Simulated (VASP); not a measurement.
# Can a plain input be trusted? Relaxation of the cell, 10 materials

Plain means here: the program's defaults. The error is the difference from a run with the tightest settings of the same material.

| Material | Functional | Tolerance | Cell volume: error | Lattice lengths: error | Shortest distances from each atom, periodic images included: error (Å) | Worst error over its tolerance |
|---|---|---|---|---|---|---|
| BaS (Fm-3m) | revPBE | cell volume within 0.2 %; lattice lengths within 0.1 %; shortest distances from each atom, periodic images included within 0.005 Å | 0.67 % | 0.23 % | 0.0073 | 3.4 |
| ZnS (P6_3mc) | LDA | cell volume within 1 %; lattice lengths within 0.4 %; shortest distances from each atom, periodic images included within 0.02 Å | 0.24 % | 0.39 % | 0.004 | 0.977 |
| CdSe (F-43m) | LAK | cell volume within 1 %; lattice lengths within 0.4 %; shortest distances from each atom, periodic images included within 0.02 Å | 1.2 % | 0.41 % | 0.011 | 1.2 |
| BaTe (Fm-3m) | revPBE | cell volume within 1 %; lattice lengths within 0.4 %; shortest distances from each atom, periodic images included within 0.02 Å | 0.084 % | 0.028 % | 0.001 | 0.084 |
| Mo (Im-3m) | PBE | cell volume within 1 %; lattice lengths within 0.4 %; shortest distances from each atom, periodic images included within 0.02 Å | 2.6 % | 0.88 % | 0.024 | 2.6 |
| ZnSe (F-43m) | LAK | cell volume within 1 %; lattice lengths within 0.4 %; shortest distances from each atom, periodic images included within 0.02 Å | 0.38 % | 0.12 % | 0.003 | 0.38 |
| Ir (Fm-3m) | LDA | cell volume within 0.2 %; lattice lengths within 0.1 %; shortest distances from each atom, periodic images included within 0.005 Å | 0.68 % | 0.23 % | 0.0062 | 3.4 |
| EuS (Fm-3m) | PBEsol+U | cell volume within 1 %; lattice lengths within 0.4 %; shortest distances from each atom, periodic images included within 0.02 Å | 0.97 % | 0.32 % | 0.010 | 0.972 |
| W (Im-3m) | PBE+D4 | cell volume within 0.2 %; lattice lengths within 0.1 %; shortest distances from each atom, periodic images included within 0.005 Å | 1.2 % | 0.39 % | 0.0106 | 5.8 |
| SiC (P6_3mc) | PBEsol | cell volume within 0.2 %; lattice lengths within 0.1 %; shortest distances from each atom, periodic images included within 0.005 Å | 0.48 % | 0.21 % | 0.0032 | 2.4 |

6 of the 10 plain inputs miss the tolerance; the largest miss is W (Im-3m), at 5.8 times it.

## A tuned input: W (Im-3m), relaxation of the cell

PBE with D4; PAW potentials W_sv (PBE set).

INCAR.step1:
```
SYSTEM = W
  ALGO = Normal
  EDIFF = 1E-4
  EDIFFG = -0.02
  ENCUT = 390
  GGA = PE
  GGA_COMPAT = .False.
  IBRION = 2
  ISIF = 3
  ISMEAR = 1
  IVDW = 13
  LASPH = .True.
  LCHARG = .False.
  LREAL = .False.
  LWAVE = .False.
  NELM = 120
  NELMIN = 4
  NSW = 80
  POTIM = 0.2
  PREC = Normal
  SIGMA = 0.4
```

INCAR.step2, as INCAR.step1 but for:
```
- EDIFFG = -0.02
- IBRION = 2
- ISIF = 3
- NELMIN = 4
- NSW = 80
- POTIM = 0.2
+ ISIF = 2
```

KPOINTS:
```
Automatic mesh
0
Gamma
  13 13 13
  0 0 0
```

POSCAR.step1:
```
W
1.0
   -1.6133792515      1.6133792515      1.6133792515
    1.6133792515     -1.6133792515      1.6133792515
    1.6133792515      1.6133792515     -1.6133792515
W
1
Direct
    0.0000000000      0.0000000000      0.0000000000
```

Commands (each step's output is kept before the next begins):
```
cat potpaw_PBE.64/W_sv/POTCAR > POTCAR
cp INCAR.step1 INCAR
cp POSCAR.step1 POSCAR
mpirun -np 1 vasp_std > vasp.out
cp CONTCAR POSCAR
cp INCAR.step2 INCAR
mpirun -np 1 vasp_std > vasp.out
```

Wall-clock times: revPBE relaxation (2 runs, 2 atoms), 6.5 to 9.6 min each on one MPI rank; LDA relaxation (2 runs), 6.1 to 14 min each on 1 to 2 MPI ranks; PBEsol relaxation (4 atoms), 17 min on one MPI rank; PBE relaxation, 18 min on one MPI rank; PBE+D4 relaxation, 19 min on one MPI rank; LAK relaxation (2 runs, 2 atoms), 44 to 57 min each on 2 MPI ranks; PBEsol+U relaxation (2 atoms), 80 min on 4 MPI ranks. They ran on various AMD EPYC and Intel Xeon processors. This isn't a like-for-like benchmark. The hosts were shared with other jobs.
